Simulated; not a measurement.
This input for LaSb₂ was spoiled on purpose:

```yaml
crystal:
  lattice:
    - [3.1832250036, -3.1262433423, 0.0]
    - [3.1832250036, 3.1262433423, 0.0]
    - [0.0, 0.0, 18.7215950572]
  atoms:
    - { symbol: La, position: [0.6343607072, 0.3656392928, 0.8906709888], spin: 2.0 }
    - { symbol: La, position: [0.3656392928, 0.6343607072, 0.1093290112] }
    - { symbol: La, position: [0.8656392928, 0.1343607072, 0.3906709888] }
    - { symbol: La, position: [0.1343607072, 0.8656392928, 0.6093290112] }
    - { symbol: Sb, position: [0.6296619997, 0.3703380003, 0.5627220983] }
    - { symbol: Sb, position: [0.3703380003, 0.6296619997, 0.4372779017] }
    - { symbol: Sb, position: [0.8703380003, 0.1296619997, 0.0627220983] }
    - { symbol: Sb, position: [0.1296619997, 0.8703380003, 0.9372779017] }
    - { symbol: Sb, position: [0.6196418698, 0.8803581302, 0.75] }
    - { symbol: Sb, position: [0.8803581302, 0.6196418698, 0.25] }
    - { symbol: Sb, position: [0.3803581302, 0.1196418698, 0.25] }
    - { symbol: Sb, position: [0.1196418698, 0.3803581302, 0.75] }
basis:
  ecutwfc: 420
  ecutrho_ratio: 4
kpoints:
  mp_grid: { grid: [6, 6, 2] }
hamiltonian:
  xc: pbe
scf:
  occupations: { method: gaussian, width: 0.05 }
  max_iter: 60
output:
  forces: true
  stress: true
```

Launched as:
```sh
dft run input.yaml --threads 4 --pin off --max-ram 8192MiB --backend cpu --events-out ev --progress --plain --runs-dir out
```

Problem. What is wrong with it?

Solution. A moment without spin polarisation. Against the sound input: crystal.atoms[0].spin: 2.0 (the cap on iterations is only a precaution).

What the program printed:

```
Error: inconsistent input (magnetization.spin_polarized): false but per-atom `spin:`, `per_species`, `initial_magnetization`, `magnetic_field`, or `spin_locking` is set
```

The input was refused before any iteration. It ran for 0.02 s on 4 threads of Intel(R) Xeon(R) 6975P-C (Granite Rapids) (shared host), peak memory 0.037 GiB. The run before the change (PBE, 420 eV, 6×6×2 mesh) gave:

```tsv
run	P (GPa)	gap on the mesh (eV)	cell moment (μB)	largest force component (eV/Å)
sound	0.0	metal	–	0.008
```

The chain of runs began from a structure of the Materials Project database, expanded in volume; all values here are this work's own. Such entries can be computed or ordered models and not known phases.
